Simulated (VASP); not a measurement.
Wanted: the native input for a VASP 6.6.1 run.

```
Task                   : single point
Functional             : PBE
Potentials or basis    : VASP PAW PBE potentials, release 64 (Ga_d, P)
Cutoff                 : 520 eV
k mesh                 : 8 × 8 × 8
Occupations            : fermi-dirac, width 0.05 eV
Spin                   : no spin polarisation
Further INCAR settings : ALGO = Normal; EDIFF = 1e-07; NBANDS = 26
```

The structure of GaP lies in POSCAR:

```
GaP
1.0
    1.9430151755      1.1218003346      6.4308101003
   -1.9430151755      1.1218003346      6.4308101003
    0.0000000000     -2.2436006692      6.4308101003
Ga P
2 2
Direct
    0.5515690000      0.5688090000      0.5732890000
    0.4212720000      0.4265570000      0.4470930000
    0.9365920000      0.9505310000      0.9357120000
    0.0530320000      0.0604160000      0.0600000000
```

The cell comes from a database or a generator and needn't be the stable form of this composition.

The cell isn't the ideal one: atoms moved at random, drawn with an rms of 0.05 Å.

One way to write it, as run:

INCAR

```
SYSTEM = GaP
PREC     = Accurate       ! precision mode
ENCUT    = 520            ! plane-wave cutoff, eV
EDIFF    = 1E-7           ! SCF threshold, eV
ISMEAR   = -1             ! smearing method
SIGMA    = 0.05           ! smearing width, eV
LREAL    = .FALSE.        ! projectors in reciprocal space
LASPH    = .TRUE.         ! aspherical terms in the spheres
NELM     = 100            ! most SCF steps
ALGO     = Normal         ! electronic algorithm
ISIF     = 2              ! what is computed and relaxed
LWAVE    = .FALSE.        ! write WAVECAR
LCHARG   = .FALSE.        ! write CHGCAR
GGA      = PE             ! functional
NBANDS   = 26             ! bands
```

KPOINTS

```
Automatic mesh
0
G
  8 8 8
  0 0 0
```

Potentials or basis: VASP PAW PBE potentials, release 64 (Ga_d, P).

The run is started by

```console
$ cat potpaw_PBE.64/Ga_d/POTCAR potpaw_PBE.64/P/POTCAR > POTCAR
$ mpirun -np 1 vasp_std > vasp.out
```

Results of the run:

| Item | Value |
| --- | --- |
| Pressure | 0.2 GPa |
| Largest force | 0.911 eV/Å |
| Band gap on the k mesh | 0.83 eV, indirect (least direct gap 0.98 eV) |

It took 14 min on 1 thread of Intel(R) Xeon(R) 6975P-C (Granite Rapids), on a shared host, peak memory 0.72 GiB.
